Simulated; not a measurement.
**Ta2C: dependence on the spin–orbit coupling**

Method: DFT PBE, plane waves, PAW. The atoms stay where they are, in a cell that isn't relaxed at these levels; pressure is positive in compression. “Off” is scalar-relativistic.

```cif
data_structure
_symmetry_space_group_name_H-M 'P 1'
_symmetry_Int_Tables_number 1
_cell_length_a 3.1059
_cell_length_b 3.1059
_cell_length_c 4.9464
_cell_angle_alpha 90.000
_cell_angle_beta 90.000
_cell_angle_gamma 120.000
_cell_volume 41.32
loop_
_atom_site_label
_atom_site_type_symbol
_atom_site_fract_x
_atom_site_fract_y
_atom_site_fract_z
_atom_site_occupancy
Ta1 Ta 0.33333 0.66667 0.25201 1
Ta2 Ta 0.66667 0.33333 0.74799 1
C1 C 0.00000 0.00000 0.00000 1
```

| Item | Value |
| --- | --- |
| plane-wave cutoff | 420 eV |
| Γ-centred k-mesh | 15×15×8 |
| occupation rule | Gaussian smearing, 0.1 eV |

```tsv
spin–orbit coupling	gap on mesh (eV)	P (GPa)	largest force (eV/Å)
off	metal	4.0	0.244
on	metal	3.6	0.199
```

Wall-clock times with 3 atoms in the input: PBE single point, 4.1 s; PBE single point with spin-orbit coupling, 31 s. They ran on 2 threads (processor not recorded). Each time covers all that its run computed. The program was a development build.
